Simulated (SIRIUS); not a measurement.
# Ga2O3 (P1) in SIRIUS: a series of runs, part 2 of 2

SIRIUS 7.12.0. The steps go on from the part before.

## 4. Single point, PBE

File sirius.json:

```json
{
  "control": {
    "processing_unit": "cpu",
    "verbosity": 2,
    "num_bands_to_print": 58,
    "print_forces": true,
    "print_stress": true
  },
  "parameters": {
    "electronic_structure_method": "pseudopotential",
    "xc_functionals": ["XC_GGA_X_PBE", "XC_GGA_C_PBE"],
    "gk_cutoff": 9.2,
    "pw_cutoff": 18.4,
    "ngridk": [3, 3, 3],
    "shiftk": [0, 0, 0],
    "smearing": "fermi_dirac",
    "smearing_width": 0.0018374661,
    "num_bands": 58,
    "num_mag_dims": 0,
    "num_dft_iter": 100,
    "energy_tol": 1e-08,
    "density_tol": 1e-06
  },
  "iterative_solver": {
    "type": "davidson",
    "min_tolerance": 1e-10
  },
  "mixer": {
    "type": "anderson",
    "beta": 0.7,
    "max_history": 8
  },
  "settings": {
    "tol_ne": 1e-10,
    "pseudo_grid_cutoff": 6.5
  },
  "unit_cell": {
    "lattice_vectors": [
      [4.38023634095, 2.377514420648, 8.455137764465],
      [-4.82067892842, 2.699845931691, 8.596647826608],
      [0.058926006936, -5.677418694719, 8.718644406714]
    ],
    "atom_coordinate_units": "lattice",
    "atom_types": ["Ga", "O"],
    "atom_files": {
      "Ga": "Ga.json",
      "O": "O.json"
    },
    "atoms": {
      "Ga": [
        [0.35532441, 0.35765176, 0.35486328],
        [0.14258232, 0.14427422, 0.14809317],
        [0.64684635, 0.64193288, 0.64522376],
        [0.85928943, 0.85230765, 0.85449679]
      ],
      "O": [
        [0.55159001, 0.94817659, 0.25058366],
        [0.2498911, 0.55249629, 0.94857095],
        [0.94469321, 0.25448621, 0.54970061],
        [0.44761172, 0.05485042, 0.74694518],
        [0.74921867, 0.44349733, 0.05594139],
        [0.05295279, 0.75032667, 0.44558121]
      ]
    }
  }
}
```

Potentials or basis: SPMS 1.0 PBE (norm-conserving).

Launch:

```console
$ upf_to_json 31_Ga_13_1.9_2.4_pbe_n_v1.0.upf
$ upf_to_json 08_O_6_1.2_1.4_pbe_n_v1.0.upf
$ OMP_NUM_THREADS=4 sirius.scf --input=sirius.json --output=out.json --task=0
```

The run converged. Its results:

```yaml
Free_energy: -10740.8973 eV
Pressure: 12.1 GPa
Largest_force: 0.981 eV/Å
Band_gap_on_the_k_mesh: 2.79 eV
```

Forces in eV/Å, atoms in the order of the input:
```
Ga   0.532 -0.767 -0.302
Ga   0.221  0.033  0.052
Ga  -0.785  0.534  0.138
Ga  -0.418  0.179 -0.073
O    0.338  0.141 -0.006
O   -0.082 -0.177 -0.158
O    0.164 -0.271 -0.184
O   -0.166 -0.337  0.012
O    0.068  0.716  0.288
O    0.127 -0.051  0.232
```

Stress tensor (GPa, compression positive):
```
19.53  9.88  3.84
 9.88 10.28  5.82
 3.84  5.82  6.57
```

Caveat: the k mesh is coarse (spacing up to 0.54 Å⁻¹), so the values aren't converged; an odd mesh through Γ misses points on the zone boundary, where band edges often lie.

## 5. Single point, PBE

sirius.json: that of step 4 with these lines changed.

```diff
@@ -4,3 +4,3 @@
     "verbosity": 2,
-    "num_bands_to_print": 58,
+    "num_bands_to_print": 77,
     "print_forces": true,
@@ -11,4 +11,4 @@
     "xc_functionals": ["XC_GGA_X_PBE", "XC_GGA_C_PBE"],
-    "gk_cutoff": 9.2,
-    "pw_cutoff": 18.4,
+    "gk_cutoff": 10.7,
+    "pw_cutoff": 21.4,
     "ngridk": [3, 3, 3],
@@ -17,3 +17,3 @@
     "smearing_width": 0.0018374661,
-    "num_bands": 58,
+    "num_bands": 77,
     "num_mag_dims": 0,
```

Potentials or basis: PseudoDojo 0.4 PBE stringent (scalar relativistic).

Launch:

```console
$ upf_to_json Ga.upf
$ upf_to_json O.upf
$ OMP_NUM_THREADS=4 sirius.scf --input=sirius.json --output=out.json --task=0
```

Results (log left out):

* Free energy: -29741.1634 eV
* Pressure: 11.2 GPa
* Largest force: 0.960 eV/Å
* Band gap on the k mesh: 2.79 eV

Forces on the atoms (eV/Å):
```
Ga   0.527 -0.745 -0.296
Ga   0.210  0.037  0.050
Ga  -0.773  0.519  0.133
Ga  -0.405  0.169 -0.068
O    0.334  0.149 -0.017
O   -0.094 -0.146 -0.158
O    0.154 -0.265 -0.166
O   -0.164 -0.342  0.021
O    0.076  0.680  0.285
O    0.134 -0.054  0.217
```

Stress tensor (GPa, compression positive):
```
18.57  9.85  3.78
 9.85  9.35  5.73
 3.78  5.73  5.75
```

Caveat: the k mesh is coarse (spacing up to 0.54 Å⁻¹), so the values aren't converged; an odd mesh through Γ misses points on the zone boundary, where band edges often lie.

## 6. Single point, PBE

sirius.json: that of step 5 with these lines changed.

```diff
@@ -4,3 +4,3 @@
     "verbosity": 2,
-    "num_bands_to_print": 77,
+    "num_bands_to_print": 58,
     "print_forces": true,
@@ -11,4 +11,4 @@
     "xc_functionals": ["XC_GGA_X_PBE", "XC_GGA_C_PBE"],
-    "gk_cutoff": 10.7,
-    "pw_cutoff": 21.4,
+    "gk_cutoff": 9.2,
+    "pw_cutoff": 18.4,
     "ngridk": [3, 3, 3],
@@ -17,3 +17,3 @@
     "smearing_width": 0.0018374661,
-    "num_bands": 77,
+    "num_bands": 58,
     "num_mag_dims": 0,
```

Potentials or basis: PseudoDojo 0.5 PBE standard (scalar relativistic).

Launch:

```console
$ upf_to_json Ga.upf
$ upf_to_json O.upf
$ OMP_NUM_THREADS=4 sirius.scf --input=sirius.json --output=out.json --task=0
```

The run converged. Its results:

```
Free energy            : -11028.1363 eV
Pressure               : 11.7 GPa
Largest force          : 0.970 eV/Å
Band gap on the k mesh : 2.79 eV
```

Forces in eV/Å, atoms in the order of the input:
```
Ga   0.530 -0.756 -0.298
Ga   0.217  0.035  0.051
Ga  -0.779  0.527  0.135
Ga  -0.413  0.174 -0.070
O    0.337  0.146 -0.012
O   -0.088 -0.162 -0.158
O    0.158 -0.269 -0.175
O   -0.165 -0.340  0.017
O    0.072  0.698  0.287
O    0.131 -0.052  0.225
```

Stress tensor (GPa, compression positive):
```
19.06  9.86  3.82
 9.86  9.84  5.78
 3.82  5.78  6.18
```

Caveat: the k mesh is coarse (spacing up to 0.54 Å⁻¹), so the values aren't converged; an odd mesh through Γ misses points on the zone boundary, where band edges often lie.

## 7. Overview

```csv
potentials or basis,cutoff (eV),radial cutoff for the potentials' integrals,gap on the mesh (eV),pressure (GPa),largest force (eV/Å)
PseudoDojo 0.4.1 PBE standard (scalar relativistic),1152,6.5 bohr,2.79,11.7,0.97
JTH 2.0 PBE (PAW),611,-,2.74,12.3,0.97
SPMS 1.0 PBE (norm-conserving),1152,6.5 bohr,2.79,12.1,0.98
PseudoDojo 0.4 PBE stringent (scalar relativistic),1558,6.5 bohr,2.79,11.2,0.96
PseudoDojo 0.5 PBE standard (scalar relativistic),1152,6.5 bohr,2.79,11.7,0.97
```

Alike in all rows: task single point; level PBE; no spin polarisation; cell as given; k mesh 3 × 3 × 3; smearing fermi-dirac 0.05 eV; the mesh is coarse, so values aren't converged.

Caveats: all runs use coarse meshes; an odd mesh through Γ misses points on the zone boundary, where band edges often lie.

Absolute energies hang on the potentials; compare differences alone.
